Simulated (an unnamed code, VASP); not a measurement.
# Cross-check of ZnSe (F-43m) between VASP and the unnamed code

One calculation is typed for both programs; each brings its own data sets. How far apart do they land? The cell is taken from a series of runs on this material, whose earlier steps may have relaxed, scaled, displaced or heated it; both programs get it as it stands.

Method: plane waves, with VASP 6.6.1 beside it; r2SCAN, in the unnamed code.

**1. The starting structure**

The cell holds 54 atoms: 27 Zn and 27 Se. Cell: a = 12.017 Å, b = 12.017 Å, c = 12.017 Å, α = 60.0°, β = 60.0°, γ = 60.0°.

**2. The unnamed code: single point, r2SCAN**

The unnamed code runs on its PAW soft_1 files.

A single point takes one fixed geometry, so differences don't come from the geometry; what else differs is listed under the comparison.

input.yaml

```yaml
crystal:
  lattice:
    - [0.0, 8.4973275, 8.4973275]
    - [8.4973275, 0.0, 8.4973275]
    - [8.4973275, 8.4973275, 0.0]
  atoms:
    - { symbol: Zn, position: [0.0, 0.0, 0.0] }
    - { symbol: Se, position: [0.0833333333, 0.0833333333, 0.0833333333] }
    - { symbol: Zn, position: [0.0, 0.0, 0.3333333333] }
    - { symbol: Se, position: [0.0833333333, 0.0833333333, 0.4166666667] }
    - { symbol: Zn, position: [0.0, 0.0, 0.6666666667] }
    - { symbol: Se, position: [0.0833333333, 0.0833333333, 0.75] }
    - { symbol: Zn, position: [0.0, 0.3333333333, 0.0] }
    - { symbol: Se, position: [0.0833333333, 0.4166666667, 0.0833333333] }
    - { symbol: Zn, position: [0.0, 0.3333333333, 0.3333333333] }
    - { symbol: Se, position: [0.0833333333, 0.4166666667, 0.4166666667] }
    - { symbol: Zn, position: [0.0, 0.3333333333, 0.6666666667] }
    - { symbol: Se, position: [0.0833333333, 0.4166666667, 0.75] }
    - { symbol: Zn, position: [0.0, 0.6666666667, 0.0] }
    - { symbol: Se, position: [0.0833333333, 0.75, 0.0833333333] }
    - { symbol: Zn, position: [0.0, 0.6666666667, 0.3333333333] }
    - { symbol: Se, position: [0.0833333333, 0.75, 0.4166666667] }
    - { symbol: Zn, position: [0.0, 0.6666666667, 0.6666666667] }
    - { symbol: Se, position: [0.0833333333, 0.75, 0.75] }
    - { symbol: Zn, position: [0.3333333333, 0.0, 0.0] }
    - { symbol: Se, position: [0.4166666667, 0.0833333333, 0.0833333333] }
    - { symbol: Zn, position: [0.3333333333, 0.0, 0.3333333333] }
    - { symbol: Se, position: [0.4166666667, 0.0833333333, 0.4166666667] }
    - { symbol: Zn, position: [0.3333333333, 0.0, 0.6666666667] }
    - { symbol: Se, position: [0.4166666667, 0.0833333333, 0.75] }
    - { symbol: Zn, position: [0.3333333333, 0.3333333333, 0.0] }
    - { symbol: Se, position: [0.4166666667, 0.4166666667, 0.0833333333] }
    - { symbol: Zn, position: [0.3333333333, 0.3333333333, 0.3333333333] }
    - { symbol: Se, position: [0.4166666667, 0.4166666667, 0.4166666667] }
    - { symbol: Zn, position: [0.3333333333, 0.3333333333, 0.6666666667] }
    - { symbol: Se, position: [0.4166666667, 0.4166666667, 0.75] }
    - { symbol: Zn, position: [0.3333333333, 0.6666666667, 0.0] }
    - { symbol: Se, position: [0.4166666667, 0.75, 0.0833333333] }
    - { symbol: Zn, position: [0.3333333333, 0.6666666667, 0.3333333333] }
    - { symbol: Se, position: [0.4166666667, 0.75, 0.4166666667] }
    - { symbol: Zn, position: [0.3333333333, 0.6666666667, 0.6666666667] }
    - { symbol: Se, position: [0.4166666667, 0.75, 0.75] }
    - { symbol: Zn, position: [0.6666666667, 0.0, 0.0] }
    - { symbol: Se, position: [0.75, 0.0833333333, 0.0833333333] }
    - { symbol: Zn, position: [0.6666666667, 0.0, 0.3333333333] }
    - { symbol: Se, position: [0.75, 0.0833333333, 0.4166666667] }
    - { symbol: Zn, position: [0.6666666667, 0.0, 0.6666666667] }
    - { symbol: Se, position: [0.75, 0.0833333333, 0.75] }
    - { symbol: Zn, position: [0.6666666667, 0.3333333333, 0.0] }
    - { symbol: Se, position: [0.75, 0.4166666667, 0.0833333333] }
    - { symbol: Zn, position: [0.6666666667, 0.3333333333, 0.3333333333] }
    - { symbol: Se, position: [0.75, 0.4166666667, 0.4166666667] }
    - { symbol: Zn, position: [0.6666666667, 0.3333333333, 0.6666666667] }
    - { symbol: Se, position: [0.75, 0.4166666667, 0.75] }
    - { symbol: Zn, position: [0.6666666667, 0.6666666667, 0.0] }
    - { symbol: Se, position: [0.75, 0.75, 0.0833333333] }
    - { symbol: Zn, position: [0.6666666667, 0.6666666667, 0.3333333333] }
    - { symbol: Se, position: [0.75, 0.75, 0.4166666667] }
    - { symbol: Zn, position: [0.6666666667, 0.6666666667, 0.6666666667] }
    - { symbol: Se, position: [0.75, 0.75, 0.75] }
basis:
  ecutwfc: 500
  xc_grid: 2
hamiltonian:
  xc: r2scan
  pseudopotentials: { kind: paw, paw: { folder: soft_1 } }
kpoints:
  mp_grid: { grid: [1, 1, 1], shift: [0.25, 0.25, 0.25] }
scf:
  occupations: { method: fermi_dirac, width: 0.01 }
  max_iter: 80
```

Run with:

```console
$ dft run input.yaml --threads 4 --pin off --max-ram 15073MiB --backend cpu --events-out ev --progress --plain --runs-dir out
```

Numbers of over 12 decimals in the logs are rounded to 6 here.

Output:

```text
Engine: dft, aarch64-unknown-linux-gnu
Pseudopotentials: kind: paw
Pseudopotential: Zn, paw, valence charge 12, recommended cutoff 500 eV (meta_gga), soft_1/Zn.paw
Pseudopotential: Se, paw, valence charge 16, recommended cutoff 500 eV (meta_gga), soft_1/Se.paw
Functional definition: r2SCAN
  parameter k0 = 0.174
  parameter k1 = 0.065
  parameter a1 = 4.9479
  exchange = r2scan_x(k0 = k0, k1 = k1, a1 = a1)
  correlation = r2scan_c
Crystal: 54 atoms, lattice volume = 1227.092 Å³
Basis set: ecut = 500 eV, 30923 PW (Γ), exchange–correlation on 180×180×180 points (8 copies of the dense FFT grid, shifted against one another)
Bands: 432, of which v1, the nominal top of the filled ones, is band 378 counted from 1 (377 counted from 0)
Symmetry: 162 space group operations
k-points: 1
Non-local potential: Zn, projectors of the file, l = 0: 2, l = 1: 2, l = 2: 3, l = 3: 1
Non-local potential: Se, projectors of the file, l = 0: 2, l = 1: 2, l = 2: 3, l = 3: 1
PAW form: soft (Blöchl's): semilocal exchange-correlation on the pseudo side does not see the compensation charge
PAW frozen core: Zn, regenerated for the run's functional (the file was generated under x = pbe(κ = 0.804, μ = 0.219515), c = pbe(β = 0.066725))
PAW frozen core: Se, regenerated for the run's functional (the file was generated under x = pbe(κ = 0.804, μ = 0.219515), c = pbe(β = 0.066725))
PAW one-centre angular grid: Zn, 590 points (default); XC on 160 Gauss nodes
PAW one-centre angular grid: Se, 590 points (default); XC on 160 Gauss nodes
Initial density: superposition of atomic densities (chi_scale 0.1, normalization cell, long waves kept (reshape's long-wave potential 0.00 eV rms))
Initial wavefunctions: pseudopotential atomic-orbital guess
Functional: x = r2scan, c = r2scan; τ floored in thin density (d = 2e-4 eV/Å³)
SCF iter   1: F=—  HF=-237754.138208 eV  |F-HF|=—  |Δ(HF+E_count)|=         —  Δρ=7.24e-2  dr2=3.50e1  dr2_τ=1.76e-1  ethr=3.10e-3  ⟨swp⟩=5.0  Hψ=1587  notcnv=0  defer=26
preconditioner: auto → Resta (q_TF=auto, 2.517 Å⁻¹)  ε∞=4.9  [insulator: Δε(μ)=2.304 eV  Ē_g=11.891 eV  σ=0.010 eV  W_gap=1.00  n_scr=330 (ndim 8)  ℏωp=23.4 eV  f_vac=0.056  D(μ)=0.00/eV (n_scr^D=0)  ε∞_Penn≈4.9]
SCF iter   2: F=—  HF=-237746.461339 eV  |F-HF|=—  |Δ(HF+E_count)|=    7.68e0  Δρ=1.97e-2  dr2=3.22e0  dr2_τ=6.29e-2  ethr=3.10e-3  ⟨swp⟩=3.0  Hψ=734  notcnv=0  defer=45
SCF iter   3: F=—  HF=-237745.645527 eV  |F-HF|=—  |Δ(HF+E_count)|=   8.16e-1  Δρ=1.40e-2  dr2=1.63e0  dr2_τ=1.06e-2  ethr=4.26e-4  ⟨swp⟩=2.0  Hψ=729  notcnv=0  defer=45
SCF iter   4: F=—  HF=-237745.634447 eV  |F-HF|=—  |Δ(HF+E_count)|=   1.11e-2  Δρ=4.85e-3  dr2=1.89e-1  dr2_τ=1.52e-3  ethr=2.16e-4  ⟨swp⟩=3.0  Hψ=617  notcnv=0  defer=45
SCF iter   5: F=—  HF=-237745.694010 eV  |F-HF|=—  |Δ(HF+E_count)|=   5.96e-2  Δρ=1.35e-3  dr2=1.48e-2  dr2_τ=1.74e-4  ethr=2.50e-5  ⟨swp⟩=3.0  Hψ=734  notcnv=0  defer=45
SCF iter   6: F=—  HF=-237745.694248 eV  |F-HF|=—  |Δ(HF+E_count)|=   2.38e-4  Δρ=4.68e-4  dr2=1.92e-3  dr2_τ=2.34e-5  ethr=1.95e-6  ⟨swp⟩=2.0  Hψ=634  notcnv=0  defer=45
SCF iter   7: F=—  HF=-237745.694589 eV  |F-HF|=—  |Δ(HF+E_count)|=   3.41e-4  Δρ=8.67e-5  dr2=1.27e-4  dr2_τ=2.62e-6  ethr=2.54e-7  ⟨swp⟩=2.0  Hψ=765  notcnv=0  defer=45
SCF iter   8: F=—  HF=-237745.694934 eV  |F-HF|=—  |Δ(HF+E_count)|=   3.45e-4  Δρ=6.03e-5  dr2=2.13e-5  dr2_τ=1.53e-7  ethr=1.68e-8  ⟨swp⟩=2.0  Hψ=765  notcnv=0  defer=45
SCF iter   9: F=-237745.694955 eV  HF=-237745.694955 eV  |F-HF|=1.76e-7  |Δ(HF+E_count)|=   2.14e-5  Δρ=6.23e-6  dr2=4.59e-7  dr2_τ=7.68e-9  ethr=1.32e-10  ⟨swp⟩=2.0  Hψ=1382  notcnv=0
SCF 1 converged in 9 iterations: F = -237745.694955 eV  dr2 = 4.59e-7
  greatest PAW one-centre occupation: 1.000 electrons in one spin orbital (limit 2), on the Se atom at site 53 (counted from 0), in its partial waves of l = 2
SCF converged after 9 iterations
Free energy (F): -237745.694955 eV
Harris-Foulkes:  -237745.694955 eV  (|F-HF|=1.76e-7)
Internal energy: -237745.694955 eV  (E = F + TS)
E sigma→0 (E₀):  -237745.694955 eV
Fermi energy:    7.448367 eV
--- Per-component energies (eV) ---
  E_band       = -10937.353155
  E_kinetic    = 6952.020285
  E_local      = -130877.473453  (includes V_loc(G=0)·N_el)
  E_nonlocal   = 12763.001727
  E_hartree    = 60613.960723
  E_xc         = -4068.092140
  E_vxc        = -4005.981993  (∫ρ·V_xc dr)
  E_paw        = -109575.868404  (= ΣΔE_a)
  E_vpaw       = -17196.230207  (= ΣTr[D̂ρ^β])
  E_aug_tail   = 0.001975  (compensation charges beyond the density's cutoff)
  E_vtau       = 199.310919  (kinetic-family band-sum trace: ∫τ·v_τ [+ j·A + Jᵃ·Aᵃ] dr)
  E_ewald      = -73500.666493
  E_core_change = -52.579175  (= ΣΔE_core)
  E_smearing   = -0.000000  (= −TS)
  E_closure    = -0.000000  (closes the sum)
  Σ components = -237745.694955   (vs F -237745.694955, Δ=0.00e0)
```

Wall time 39 s (4 threads of Arm Neoverse V2, shared host); peak memory 3.7 GiB.

In the SCF lines HF is the Harris–Foulkes energy and dr2 the Hartree energy of the density residual, in eV; the loop may stop once dr2 is under the threshold and the program's other checks hold. Hψ counts applications of the Hamiltonian.

**3. VASP: single point, r2SCAN**

The same cell, functional, mesh and smearing now go to VASP, with its own data sets.

Lines of VASP's logs that name or quote its potential files are left out.

INCAR

```
SYSTEM = ZnSe
PREC = Accurate
ENCUT = 440
EDIFF = 1E-06
NELM = 120
ISMEAR = -1
SIGMA = 0.01
LREAL = Auto
ALGO = Normal
METAGGA = R2SCAN
LASPH = .TRUE.
NBANDS = 288
LORBIT = 11
LWAVE = .FALSE.
LCHARG = .FALSE.
ISIF = 2
ISYM = 2
GGA_COMPAT = .FALSE.
EFERMI = MIDGAP
LMIXTAU = .TRUE.
NCORE = 2
```

POSCAR

```
ZnSe
1.0
    0.0000000000      8.4973275000      8.4973275000
    8.4973275000      0.0000000000      8.4973275000
    8.4973275000      8.4973275000      0.0000000000
Zn Se
27 27
Direct
    0.0000000000      0.0000000000      1.0000000000
    0.0000000000      0.0000000000      0.3333333333
    0.0000000000      0.0000000000      0.6666666667
    0.0000000000      0.3333333333      1.0000000000
    0.0000000000      0.3333333333      0.3333333333
    0.0000000000      0.3333333333      0.6666666667
    0.0000000000      0.6666666667      1.0000000000
    0.0000000000      0.6666666667      0.3333333333
    0.0000000000      0.6666666667      0.6666666667
    0.3333333333      0.0000000000      1.0000000000
    0.3333333333      0.0000000000      0.3333333333
    0.3333333333      0.0000000000      0.6666666667
    0.3333333333      0.3333333333      1.0000000000
    0.3333333333      0.3333333333      0.3333333333
    0.3333333333      0.3333333333      0.6666666667
    0.3333333333      0.6666666667      1.0000000000
    0.3333333333      0.6666666667      0.3333333333
    0.3333333333      0.6666666667      0.6666666667
    0.6666666667      0.0000000000      1.0000000000
    0.6666666667      0.0000000000      0.3333333333
    0.6666666667      0.0000000000      0.6666666667
    0.6666666667      0.3333333333      1.0000000000
    0.6666666667      0.3333333333      0.3333333333
    0.6666666667      0.3333333333      0.6666666667
    0.6666666667      0.6666666667      1.0000000000
    0.6666666667      0.6666666667      0.3333333333
    0.6666666667      0.6666666667      0.6666666667
    0.0833333333      0.0833333333      0.0833333333
    0.0833333333      0.0833333333      0.4166666667
    0.0833333333      0.0833333333      0.7500000000
    0.0833333333      0.4166666667      0.0833333333
    0.0833333333      0.4166666667      0.4166666667
    0.0833333333      0.4166666667      0.7500000000
    0.0833333333      0.7500000000      0.0833333333
    0.0833333333      0.7500000000      0.4166666667
    0.0833333333      0.7500000000      0.7500000000
    0.4166666667      0.0833333333      0.0833333333
    0.4166666667      0.0833333333      0.4166666667
    0.4166666667      0.0833333333      0.7500000000
    0.4166666667      0.4166666667      0.0833333333
    0.4166666667      0.4166666667      0.4166666667
    0.4166666667      0.4166666667      0.7500000000
    0.4166666667      0.7500000000      0.0833333333
    0.4166666667      0.7500000000      0.4166666667
    0.4166666667      0.7500000000      0.7500000000
    0.7500000000      0.0833333333      0.0833333333
    0.7500000000      0.0833333333      0.4166666667
    0.7500000000      0.0833333333      0.7500000000
    0.7500000000      0.4166666667      0.0833333333
    0.7500000000      0.4166666667      0.4166666667
    0.7500000000      0.4166666667      0.7500000000
    0.7500000000      0.7500000000      0.0833333333
    0.7500000000      0.7500000000      0.4166666667
    0.7500000000      0.7500000000      0.7500000000
```

KPOINTS

```
Points of the shifted mesh
1
Reciprocal
 0.2500000000  0.2500000000  0.2500000000 1
```

PAW data sets: Zn and Se (PBE family, release 64).

Run with:

```console
$ mpirun -np 8 vasp_std
```

Output:

```text
[banner, memory and clock lines left out]
running    8 mpi-ranks, on    1 nodes
[...]
|                                                                             |
|               ----> ADVICE to this user running VASP <----                  |
|                                                                             |
|     You enforced a specific xc type in the INCAR file but a different       |
|     [... a line on the potential file left out ...]
|     I HOPE YOU KNOW WHAT YOU ARE DOING!                                     |
|                                                                             |

 LDA part: xc-table for (None), standard interpolation
 POSCAR, INCAR and KPOINTS ok, starting setup
[...]
entering main loop
       N       E                     dE             d eps       ncg     rms          rms(c)
DAV:   1     0.374364812541E+04    0.37436E+04   -0.19435E+05   576   0.178E+03
DAV:   2     0.657596175493E+02   -0.36779E+04   -0.35596E+04   576   0.448E+02
DAV:   3    -0.681097526305E+03   -0.74686E+03   -0.71456E+03   632   0.181E+02
DAV:   4    -0.743325432962E+03   -0.62228E+02   -0.61565E+02   648   0.509E+01
[...]
DAV:  28    -0.669226779027E+03   -0.62913E-05   -0.12009E-06   368   0.672E-03    0.410E-02
DAV:  29    -0.669226806439E+03   -0.27412E-04   -0.62781E-06   496   0.141E-02    0.191E-02
DAV:  30    -0.669226806387E+03    0.51608E-07   -0.26888E-06   448   0.864E-03
   1 F= -.66922681E+03 E0= -.66922681E+03  d E =0.000000E+00
```

Hardware: 8 MPI ranks of AMD EPYC 7R43 (Zen 3), shared host.

Parts of OUTCAR (step 3):

```text
  Total        4.2126339      4.2126339      4.2126339      0.0000000      0.0000000      0.0000000
  in kB        5.5003109      5.5003109      5.5003109      0.0000000      0.0000000      0.0000000
  external PRESSURE =       5.5003109 kB  Pullay stress =       0.0000000 kB

 POSITION                                       TOTAL-FORCE (eV/Angst)
 -----------------------------------------------------------------------------------
      0.00000      0.00000      0.00000        -0.000000     -0.000000      0.000000
      2.83244      2.83244      0.00000        -0.000000     -0.000000      0.000000
      5.66489      5.66489      0.00000        -0.000000     -0.000000      0.000000
      2.83244      0.00000      2.83244        -0.000000     -0.000000      0.000000
      5.66488      2.83244      2.83244        -0.000000     -0.000000      0.000000
      8.49733      5.66489      2.83244        -0.000000     -0.000000      0.000000
      5.66489      0.00000      5.66489        -0.000000     -0.000000      0.000000
      8.49733      2.83244      5.66489        -0.000000     -0.000000      0.000000
     11.32977      5.66489      5.66489        -0.000000     -0.000000      0.000000
      0.00000      2.83244      2.83244        -0.000000     -0.000000      0.000000
      2.83244      5.66488      2.83244        -0.000000     -0.000000      0.000000
      5.66489      8.49733      2.83244        -0.000000     -0.000000      0.000000
      2.83244      2.83244      5.66488        -0.000000     -0.000000      0.000000
      5.66488      5.66488      5.66488        -0.000000     -0.000000      0.000000
[...]
-----------------------------------------------------------------------------------
    total drift:                                0.000006      0.000006      0.000018

  FREE ENERGIE OF THE ION-ELECTRON SYSTEM (eV)
  ---------------------------------------------------
  free  energy   TOTEN  =      -669.2268063869 eV

  energy  without entropy=     -669.2268063869  energy(sigma->0) =     -669.22680639

[... 3 further parts left out ...]
[key lines of the parts left out:]
E-fermi :   2.5145
```

The run ends at a pressure of 0.55 GPa.

**4. Comparison**

Known differences besides the potentials themselves: VASP keeps PBE cores, the unnamed code makes them for the functional; the data sets hold 756 valence electrons in the unnamed code (on its PAW soft_1 files) and 486 in VASP; the cutoff is 500 eV in the unnamed code and 440 eV in VASP (PREC = Accurate, projectors in real space). Total energies have different zeros and are not compared.

Both answers:

```
              quantity  unnamed  VASP  difference
gap on the k mesh (eV)   2.470  2.478      -0.008
```

A gap on the mesh is an upper bound, since the band edges may lie between its points.

**5. What came out**

```json
{"difference in gap on the k mesh (single point, r2SCAN)": "-0.0084 eV"}
```

What this shows: The difference in gap on the k mesh is -0.0084 eV (single point, r2SCAN), within the 0.08 eV picked in this series as the mark of a large difference. The data sets hold unlike numbers of valence electrons (756 in the unnamed code and 486 in VASP), so part of the differences may come from the potentials. How closely two codes agree says nothing of how well the functional describes the real material.

[Lines on the potential files, build, host, timing and source positions are cut from VASP's logs without a mark.]

[Logs are printed without paths, hosts, clocks, repeated set-up lines and the standing remarks that a program may print on its own settings, such as how far it seeks lower states.]

[Hosts, paths, dates, database ids (printed as entryN), source tags and the programs' standing remarks are cut or masked in the printed files.]

[VASP runs that did not converge can be left out without a line of their own.]
